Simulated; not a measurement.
InPd: the effect of target pressure

The system is InPd.

```
CELL_PARAMETERS angstrom
3.27188 0.00000 0.00000
0.00000 3.27188 0.00000
0.00000 0.00000 3.27188
ATOMIC_POSITIONS crystal
In 0.00000 0.00000 0.00000
Pd 0.50000 0.50000 0.50000
```

The cell comes from a database or a generator and needn't be the stable form of this composition.

Alike in all runs:

* Program: an electronic-structure code
* Task: relaxation of cell and atoms
* Functional: PBEsol
* Potentials or basis: built-in PAW
* Cutoff: 420 eV (not typed: the program's choice for these potentials)
* k mesh: 8 × 8 × 8
* Occupations: fermi-dirac, width 0.05 eV
* Spin: no spin polarisation

Each run relaxes the cell or the atoms first.

```csv
target pressure,relaxed volume (Å³/atom)
0 GPa,17.11
2 GPa,16.88
5 GPa,16.56
10 GPa,16.10
20 GPa,15.36
30 GPa,?
```

Task: What does the run with target pressure 30 GPa give?

Result: Relaxed volume 14.78 Å³/atom.

Worked out: In Murnaghan's law V^(-B') rises as a straight line in P. The other rows fit best with B' = 4.8, V0 = 17.11 Å³/atom and B0 = 141 GPa, which gives 14.78 Å³/atom at 30 GPa, against the run's 14.78.

Caveats: the plane-wave basis is chosen anew once the cell has moved, so the energies of steps on either side of that aren't comparable; the PAW data sets come from PBE, with cores solved anew for the run's functional, which leaves a small shift of forces and pressure; the volume moved by over 15 % (some runs).

Cost: 6 timed runs behind this (PBEsol cell relaxation; inputs of 2 atoms) needed 6.9 to 8.7 s of wall time each (median 8.1 s), on 2 threads of Arm Neoverse N1. Launch command: `dft run input.yaml --threads 2 --pin off --max-ram 5632MiB --backend cpu --events-out ev --progress --plain --runs-dir out`. The hosts were shared, and the program was a development build.
